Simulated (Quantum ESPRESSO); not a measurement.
The system is HgTe (Coloradoite).

```
CELL_PARAMETERS angstrom
0.00000 3.21450 3.21450
3.21450 0.00000 3.21450
3.21450 3.21450 0.00000
ATOMIC_POSITIONS crystal
Hg 0.00000 0.00000 0.00000
Te 0.75000 0.75000 0.75000
```

Program: Quantum ESPRESSO 7.5. Alike in all runs: task single point; level PBE0; potentials or basis SG15 PBE 1.2; no spin polarisation; cell as given; k mesh 2 × 2 × 2; cutoff (eV) 952; smearing fermi-dirac 0.05 eV; the mesh is coarse, so values aren't converged.

Task: Order these runs on this cell by their band gap on the k mesh, lowest first.
A. share of exact exchange 0.25
B. share of exact exchange 0.1
C. share of exact exchange 0.5

Result: B (metal), A (1.12 eV), C (2.89 eV).

Caveats: all runs use coarse meshes; the mesh is coarse for exact exchange, which widens gaps; spin-orbit coupling is left out, which moves the levels of the heavy elements (some runs).

Runs at the PBE level aren't shown here.

Run times: 3 timed runs behind this (PBE0 single point; inputs of 2 atoms) took 46 s to 8 min of wall time each, on 2 MPI ranks of Arm Neoverse V1. The hosts were shared with other jobs.
